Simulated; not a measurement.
## Al2Ru: generalised stacking fault

The calculation used an electronic-structure code, DFT PBEsol, scalar-relativistic, plane waves, PAW. The runs took a 420 eV cutoff, a Γ-centred 15×15×3 mesh and Gaussian smearing (0.15 eV). No spin polarisation. Energies are free energies at this smearing, counted from the undisturbed cell; pressure is positive in compression.

Zero of the scan (relaxed at this level; it needn't be the usual structure):

```
CELL_PARAMETERS angstrom
-3.12136 0.00000 0.00000
0.00000 -3.12136 0.00000
0.00000 0.00000 16.84621
ATOMIC_POSITIONS crystal
Al 0.50000 0.50000 0.36929
Al 0.00000 0.00000 0.11929
Al 0.50000 0.50000 0.86929
Al 0.00000 0.00000 0.61929
Al 0.00000 0.00000 0.96021
Al 0.50000 0.50000 0.71021
Al 0.00000 0.00000 0.46021
Al 0.50000 0.50000 0.21021
Ru 0.00000 0.00000 0.28975
Ru 0.50000 0.50000 0.03975
Ru 0.00000 0.00000 0.78975
Ru 0.50000 0.50000 0.53975
```

The cut lies on the cell's a–b face, a (0 0 1) plane (indices in the standard cell, whose axes needn't be the Cartesian ones shown) of area 9.74 Å², between layers 1.34 Å apart. Vector c is tilted by f times 1·a + 0·b (length 3.121 Å) with the atoms' Cartesian places fixed: one unrelaxed fault a cell. The cell is metallic on the mesh throughout.

```csv
f,γ (mJ/m²)
0.0000,0
0.1000,429
0.2000,1647
0.3000,3359
0.4000,4928
0.5000,5575
```

Q: Predict the shear traction, the slope of γ along the slip (GPa) at each point.

A:
```
     f shear traction, the slope of γ along the slip (GPa)
0.0000                                                  0.0
0.1000                                                 27.2
0.2000                                                 49.4
0.3000                                                 56.8
0.4000                                                 39.2
0.5000                                                  0.0
```

Cost: 6 runs of about 9.4 core-minutes in all, on Intel Xeon Platinum 8488C (Sapphire Rapids) (shared hosts).